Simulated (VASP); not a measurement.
The system is PbO (Litharge).

```
Pb O
1.0
     3.99000    0.00000    0.00000
     0.00000    3.99000    0.00000
     0.00000    0.00000    5.01000
Pb O
2 2
Direct
  0.50000 0.00000 0.76000
  0.00000 0.50000 0.24000
  0.50000 0.50000 0.00000
  0.00000 0.00000 0.00000
```

```yaml
Program: VASP 6.6.1
Task: relaxation of cell and atoms
Functional: LDA
Potentials_or_basis: VASP PAW LDA potentials, release 64 (Pb_d, O)
Cutoff: 600 eV
k_mesh: 6 × 6 × 6
Occupations: gaussian, width 0.02 eV
Spin: no spin polarisation
```

At the start: pressure -3.5 GPa; volume 19.94 Å³/atom.

Question: How do energy, volume and symmetry change on relaxing?

Answer: Over 17 steps the energy falls by 9.4 meV/atom and the volume is 18.94 Å³/atom (-5.0 %); space group P4/nmm (No. 129, to 0.05 Å).

Step by step:
| step | energy change (eV) | largest force (eV/Å) | pressure (GPa) | volume (Å³) |
| --- | --- | --- | --- | --- |
| 1 | 0.0000 | 0.5410 | -3.47 | 79.76 |
| 2 | 0.0036 | 0.7992 | 3.82 | 74.88 |
| 3 | -0.0346 | 0.0817 | -0.17 | 77.31 |
| 4 | -0.0346 | 0.0948 | -0.11 | 77.27 |
| 5 | -0.0353 | 0.0695 | -0.07 | 77.05 |
| 6 | -0.0359 | 0.0075 | 0.04 | 76.53 |
| 7 | -0.0364 | 0.0175 | -0.08 | 76.46 |
| 8 | -0.0368 | 0.0605 | -0.30 | 76.33 |
| 9 | -0.0370 | 0.0440 | -0.22 | 76.22 |
| 10 | -0.0374 | 0.0022 | -0.02 | 75.95 |
| 11 | -0.0374 | 0.0158 | 0.07 | 75.83 |
| 12 | -0.0374 | 0.0172 | 0.07 | 75.82 |
| 13 | -0.0374 | 0.0203 | 0.09 | 75.80 |
| 14 | -0.0374 | 0.0168 | 0.06 | 75.78 |
| 15 | -0.0374 | 0.0109 | 0.02 | 75.73 |
| 16 | -0.0374 | 0.0119 | 0.03 | 75.74 |
| 17 | -0.0374 | 0.0041 | 0.00 | 75.76 |

Final structure:
```xyz
4
Lattice="3.9467 0.0000 0.0000 0.0000 3.9467 0.0000 0.0000 0.0000 4.8639" Properties=species:S:1:pos:R:3 pbc="T T T"
Pb    1.9734    0.0000    3.6838
Pb    0.0000    1.9734    1.1802
O     1.9734    1.9734    0.0000
O     0.0000    0.0000    0.0000
```

The LDA cell relaxation behind this (4 atoms in its input) took 3.8 min of wall time on 2 MPI ranks of Intel Xeon Platinum 8375C (Ice Lake). The command was `mpirun -np 2 vasp_std > vasp.out`. The host was shared, so the time is rough.
